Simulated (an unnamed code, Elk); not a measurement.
**What spin–orbit coupling does to the bands of YSe**

```
Y Se
1.0
     0.00000    2.87838    2.87838
     2.87838    0.00000    2.87838
     2.87838    2.87838    0.00000
Y Se
1 1
Direct
  0.50000 0.50000 0.50000
  0.00000 0.00000 0.00000
```

Atoms are numbered in the order listed.

Structure from Materials Project entry mp-2637 (possibly hypothetical), not relaxed further.

Spin polarisation is left out, and whether a magnetic state lies lower isn't shown here.

All numbers are computed: DFT, PBE, all-electron APW+lo, Dirac cores, scalar-relativistic bands (Elk 11.2.3 with local patches); DFT, PBE, all-electron APW+lo, Dirac cores, scalar-relativistic bands with second-variational spin-orbit coupling (Elk 11.2.3 with local patches).

Sampling and basis: a Γ-centred 9×9×9 k mesh, Fermi–Dirac smearing of 0.0272 eV, R·Kmax = 8 on the mean sphere radius, lmax = 10, no spin polarisation; the unnamed code's LAPW agrees with Elk's plain run of this crystal in finding no gap (where the two part, Elk's levels and gaps are left out).

Levels between -6 and 4 eV, each run counted from its own valence-band top where it has a gap, else its Fermi level. Scalar levels are listed once for both spins; with the coupling every spinor state is counted. Levels near the edges of the range can cross them.

**Question.** At Γ (0.000, 0.000, 0.000) the scalar-relativistic levels are -3.05 (×3), -0.21 (×3), 0.55 (×2), 0.65. What are they with spin–orbit coupling?

**Answer.** -3.35 (×2), -2.91 (×4), -0.23 (×4), -0.19 (×2), 0.56 (×4), 0.65 (×2).

**Question.** At X (0.500, 0.000, 0.500) the scalar-relativistic levels are -5.47, -3.91 (×2), -2.12, 1.63, 2.42, 3.10 (×2), 3.34. What are they with spin–orbit coupling?

**Answer.** -5.47 (×2), -4.05 (×2), -3.77 (×2), -2.12 (×2), 1.63 (×2), 2.42 (×2), 3.07 (×2), 3.13 (×2), 3.35 (×2).

**Question.** At L (0.500, 0.500, 0.500) the scalar-relativistic levels are -4.86 (×2), 1.69, 2.24 (×2), 2.31. What are they with spin–orbit coupling?

**Answer.** -4.95 (×2), -4.77 (×2), 1.69 (×2), 2.22 (×2), 2.24 (×2), 2.34 (×2).

Wall times with 2 atoms in the input: unnamed code, 21 s, on one thread (processor not recorded). The unnamed code was a development build.
